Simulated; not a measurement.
**CsH: stiffness from a series of strains**

```
CELL_PARAMETERS angstrom
0.00000 3.18800 3.18800
3.18800 0.00000 3.18800
3.18800 3.18800 0.00000
ATOMIC_POSITIONS crystal
Cs 0.00000 0.00000 0.00000
H 0.50000 0.50000 0.50000
```

Atoms are numbered in the order listed.

The cell is COD entry 9008622, as deposited and not checked against the literature; nothing was relaxed.

Spin–orbit coupling is left out, though it moves levels of the heavy atoms by tenths of an eV or more.

The calculation used DFT, PBEsol, all-electron LAPW, scalar-relativistic.

Settings: a Γ-centred 8×8×8 k mesh, Fermi–Dirac smearing of 0.03 eV, basis error target 0.5 meV/atom, no spin polarisation.

The strain is applied along the Cartesian axes of the cell as listed (the other components stay zero). Fractional coordinates are held (clamped ions).

σ is the change of stress from the unstrained cell, whose pressure is -0.52 GPa (positive in compression); in σ tension is positive, so slopes are stress–strain coefficients at that pressure.

Only quantities that a quadratic follows smoothly over the whole series are listed; rougher ones are left out.

```tsv
εzz	σzz (GPa)	σxx (GPa)
-0.0200	-0.46	-0.04
0.0000	0.00	0.00
0.0100	0.19	0.02
0.0200	0.36	0.04
```

Fit the series and read off the stiffness at zero strain.

Least-squares fits y = p0 + p1 x + p2 x² to the rows give σzz (GPa): p1 = 20.5, p2 = -120; σxx (GPa): p1 = 2, p2 = 1.3e-14. So C11 = 20 GPa and C12 = 2 GPa, which gives B = (C11 + 2 C12)/3 = 8 GPa.

One run, at εzz = -0.0100, is withheld. Predict its row.

The fits give -0.22, -0.02; the run gave -0.22, -0.02.

Cost: 5 timed runs behind this (inputs of 2 atoms) took 3.7 to 8 s of wall time each (median 3.8 s), on one thread of Arm Neoverse V2 or Intel Xeon 6975P-C (Granite Rapids). Launch command: `dft run input.yaml --threads 1 --pin off --max-ram 3072MiB --backend cpu --events-out ev --progress --plain --runs-dir out`. The hosts were shared with other jobs. The program was a development build.
